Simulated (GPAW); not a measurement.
The system is ScC.

```xyz
2
Lattice="0.0000 2.3429 2.3429 2.3429 0.0000 2.3429 2.3429 2.3429 0.0000" Properties=species:S:1:pos:R:3 pbc="T T T"
Sc    0.0000    0.0000    0.0000
C     2.3429    2.3429    2.3429
```

The cell comes from a database or a generator and needn't be the stable form of this composition.

Base run:

| Quantity | Value |
| --- | --- |
| Program | GPAW 26.7.0 |
| Functional | RPBE |
| Potentials or basis | the program's PAW data sets (release 1.2.1) made for this functional |
| Cutoff | 800 eV |
| Basis | pw |
| k mesh | 10 × 10 × 10 |
| Occupations | gaussian, width 0.05 eV |
| Spin | no spin polarisation |

Its results: band gap on the k mesh none (metal or under the smearing width); pressure 2.7 GPa.

Task: The run is repeated on the same cell with these changes: functional from RPBE to LDA; occupations from gaussian, width 0.05 eV to gaussian, width 0.1 eV. What comes out?

Result: Band gap on the k mesh none (metal or under the smearing width); pressure -9.9 GPa.

Wall-clock times with 2 atoms in the input: LDA single point, 21 s; RPBE single point, 23 s. They ran on one thread of Intel Xeon Platinum 8488C (Sapphire Rapids). Each time covers all that its run computed. The hosts were shared with other jobs.
